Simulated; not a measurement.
Input and command of a calculation (plane waves; scalar-relativistic PAW potentials unless the input names others):

```yaml
crystal:
  lattice:
    - [4.0416538638, 0.0, 0.0]
    - [-2.0208269319, 3.5001749194, 0.0]
    - [0.0, 0.0, 6.5747597886]
  atoms:
    - { symbol: Al, position: [0.3333333333, 0.6666666667, -2.23458e-05] }
    - { symbol: Al, position: [0.6666666667, 0.3333333333, 0.4999776542] }
    - { symbol: As, position: [0.3333333333, 0.6666666667, 0.3760223458] }
    - { symbol: As, position: [0.6666666667, 0.3333333333, 0.8760223458] }
basis:
  ecutwfc: 420
kpoints:
  mp_grid: { grid: [12, 12, 4] }
hamiltonian:
  xc: pbe
scf:
  occupations: { method: gaussian, width: 5.0 }
  max_iter: 60
output:
  forces: true
  eigenvalues: true
  stress: true
```

```bash
dft run input.yaml --threads 1 --pin off --max-ram 2560MiB --backend cpu --events-out ev --progress --plain --runs-dir out
```

Abridged log:
```
Basis set: ecut = 420 eV, 1809 PW (Γ), exchange–correlation on 60×60×90 points (8 copies of the dense FFT grid, shifted against one another)
Bands: 50, of which v1, the nominal top of the filled ones, is band 18 counted from 1 (17 counted from 0)
Symmetry: 12 space group operations
k-points: 57 of 576 (time reversal used)
SCF iter   1: F=—  HF=-10798.176835 eV  |F-HF|=—  |Δ(HF+E_count)|=         —  Δρ=1.96e-2  dr2=6.43e-1  ethr=1.77e-3  ⟨swp⟩=7.9  Hψ=14893  notcnv=0
SCF iter   2: F=—  HF=-10798.010507 eV  |F-HF|=—  |Δ(HF+E_count)|=   1.66e-1  Δρ=3.98e-3  dr2=1.67e-2  ethr=1.77e-3  ⟨swp⟩=1.0  Hψ=3306  notcnv=0
SCF iter   3: F=—  HF=-10798.016234 eV  |F-HF|=—  |Δ(HF+E_count)|=   5.73e-3  Δρ=1.76e-3  dr2=2.68e-3  ethr=4.64e-5  ⟨swp⟩=2.6  Hψ=3474  notcnv=0
SCF iter   4: F=—  HF=-10798.018260 eV  |F-HF|=—  |Δ(HF+E_count)|=   2.03e-3  Δρ=4.60e-4  dr2=2.80e-4  ethr=7.45e-6  ⟨swp⟩=2.0  Hψ=3879  notcnv=0
SCF iter   5: F=—  HF=-10798.018078 eV  |F-HF|=—  |Δ(HF+E_count)|=   1.82e-4  Δρ=2.69e-4  dr2=6.55e-5  ethr=7.77e-7  ⟨swp⟩=2.6  Hψ=4062  notcnv=0
SCF iter   6: F=—  HF=-10798.018184 eV  |F-HF|=—  |Δ(HF+E_count)|=   1.06e-4  Δρ=4.84e-5  dr2=2.91e-6  ethr=1.82e-7  ⟨swp⟩=2.0  Hψ=4001  notcnv=0
SCF iter   7: F=—  HF=-10798.018186 eV  |F-HF|=—  |Δ(HF+E_count)|=   1.80e-6  Δρ=1.52e-5  dr2=3.33e-7  ethr=8.08e-9  ⟨swp⟩=2.0  Hψ=3618  notcnv=0
SCF iter   8: F=-10798.018186 eV  HF=-10798.018186 eV  |F-HF|=6.28e-9  |Δ(HF+E_count)|=   2.11e-7  Δρ=4.15e-6  dr2=2.61e-8  ethr=2.78e-10  ⟨swp⟩=7.4  Hψ=11072  notcnv=0
SCF 1 converged in 8 iterations: F = -10798.018186 eV  dr2 = 2.61e-8
SCF converged after 8 iterations
Free energy (F): -10798.018186 eV
Harris-Foulkes:  -10798.018186 eV  (|F-HF|=6.28e-9)
Internal energy: -10776.070468 eV  (E = F + TS)
E sigma→0 (E₀):  -10787.044327 eV
Entropy (-TS):   -21.947718 eV (-5486.929 meV/atom)
Fermi energy:    6.655802 eV
--- Forces (eV/Å), atoms counted from 1 ---
  atom   1  Al     0.00000000     0.00000000     0.00796038
  atom   2  Al     0.00000000     0.00000000     0.00796038
  atom   3  As     0.00000000     0.00000000    -0.00797104
  atom   4  As     0.00000000     0.00000000    -0.00797104
--- Stress (GPa, compression-positive) ---
       15.078411       0.000000       0.000000
        0.000000      15.078411       0.000000
        0.000000       0.000000      15.166909
  P = ⅓ Tr σ = 15.1079 GPa (151.079 kbar)
```

Q: What should be changed?

A: The fault is a smearing of electronvolts (scf.occupations: {"method": "gaussian", "width": 0.02} → {"method": "gaussian", "width": 5.0}, the first being the value of the sound run). Setting it back cures it. The run converged all the same, with an energy at zero smearing 540 meV/atom above the reference's, pressure 15.11 GPa, largest force 0.008 eV/Å, gap on the mesh 1.87 eV, so convergence alone doesn't show that an input is right. A reference run on usual settings, whose relaxation ended at this geometry, converged, and the end of its own relaxation has pressure 0.72 GPa, largest force 0.000 eV/Å, gap on the mesh 1.65 eV (its cell was held, or driven to that pressure on purpose).

The run took 19 s on 1 thread of Arm Neoverse V2 (shared host), peak memory 0.45 GiB.